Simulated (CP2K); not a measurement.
## GaP in CP2K: convergence with k mesh

The system is GaP.

```xyz
2
Lattice="3.8541 0.0000 0.0000 1.9270 3.3377 0.0000 1.9270 1.1126 3.1468" Properties=species:S:1:pos:R:3 pbc="T T T"
Ga   -0.0730   -0.1008    0.0614
P     5.8241    3.1739    2.1132
```

The cell isn't the ideal one: atoms moved at random, drawn with an rms of 0.15 Å.

* Program: CP2K 2026.2
* Task: single point
* Functional: LDA
* Potentials or basis: GTH_POTENTIALS Ga GTH-PADE-q13, P GTH-PADE-q5; TZVP-MOLOPT-PBE-GTH basis
* Density cutoff: 6123 eV
* k mesh: 2 × 2 × 2
* Occupations: fermi-dirac, width 0.1 eV
* Spin: no spin polarisation

These are the settings of the first run; the series varies k mesh, with any setting tied to it.

Hardware: 1 thread of Intel(R) Xeon(R) Processor @ 2.70GHz, on a shared host.

Problem. The values tried are 2 × 2 × 2, 3 × 3 × 3, 4 × 4 × 4, 5 × 5 × 5, 6 × 6 × 6, 7 × 7 × 7, 8 × 8 × 8, 10 × 10 × 10, loosest first. From which on does the gap on the mesh stay within 0.01 eV of the tightest run that finished?

Solution. From 8 × 8 × 8 on.

```
      k mesh  energy less the tightest run, at zero smearing (meV/atom)  pressure (GPa)  largest force (eV/Å)  gap on the mesh (eV)  SCF cycles  CPU time (s)  peak memory (GiB)
   2 × 2 × 2                                                    1192.21            9.13                 4.758                 0.000          14            58               0.34
   3 × 3 × 3                                                     282.20            4.30                 4.983                 0.522          15            54               0.34
   4 × 4 × 4                                                      82.69            3.08                 4.880                 0.198          15            67               0.35
   5 × 5 × 5                                                      27.75            2.79                 4.860                 0.354          15            62               0.35
   6 × 6 × 6                                                      10.00            2.70                 4.844                 0.224          15            80               0.37
   7 × 7 × 7                                                       3.82            2.68                 4.838                 0.298          15            99               0.38
   8 × 8 × 8                                                       1.42            2.68                 4.836                 0.229          15           110               0.41
10 × 10 × 10                                                       0.00            2.69                 4.834                 0.230          15           190               0.47
```

Against the tightest run, the pressure stays within 0.1 GPa from 5 × 5 × 5 on; the largest force stays within 0.005 eV/Å from 7 × 7 × 7 on. Not settled before the last step: the energy (to 1 meV/atom). Meshes of other sizes hit other points, so gaps and Fermi surfaces needn't settle smoothly. The tightest run that finished is the yardstick and may itself not be fully converged.

Caveat, for the tightest run too: the basis of atomic orbitals isn't converged, which shifts pressures, moduli and gaps.
